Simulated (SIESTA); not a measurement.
**TiNi in SIESTA: the effect of target pressure**

TiNi:

```xyz
2
Lattice="2.9881 0.0000 0.0000 0.0000 2.9881 0.0000 0.0000 0.0000 2.9881" Properties=species:S:1:pos:R:3 pbc="T T T"
Ni    0.0000    0.0000    0.0000
Ti    1.4940    1.4940    1.4940
```

The cell comes from a database or a generator and needn't be the stable form of this composition.

Alike in all runs:

```yaml
Program: SIESTA 5.4.2
Task: relaxation of cell and atoms
Functional: PBEsol
Potentials_or_basis: PseudoDojo 0.4 standard (PBEsol files)
Basis: DZP (energy shift 0.003 Ry; two zetas on semicore shells)
Grid_cutoff: 800 Ry
Energy_shift: 0.003 Ry
k_mesh: 7 × 7 × 7
Occupations: fermi-dirac, width 0.05 eV
Spin: collinear spin, ferromagnetic start
Starting_moments: "[1.0, 1.0] μB"
```

Each run relaxes the cell or the atoms first.

```csv
target pressure,target pressure,relaxed volume (Å³/atom)
0 GPa,-,12.97
5 GPa,5 GPa,?
10 GPa,10 GPa,12.39
20 GPa,20 GPa,11.87
```

Problem. What does the run with target pressure 5 GPa give?

Solution. Relaxed volume 12.67 Å³/atom.

Worked out: A straight line through the other rows of the relaxed volume, of slope -0.055 Å³/atom per GPa, gives 12.69 Å³/atom, against the run's 12.67.

Caveats: short orbitals over semicore shells can move pressures by several GPa; the basis of atomic orbitals isn't converged, which shifts pressures, moduli and gaps.

Time and hardware: 4 timed runs behind this (PBEsol cell relaxation; inputs of 2 atoms) took 5.3 to 14 min of wall time each, on one thread of Arm Neoverse V2. Launch command of the longest: `siesta < TiNi.fdf > TiNi.out 2>&1`. The hosts were shared with other jobs.
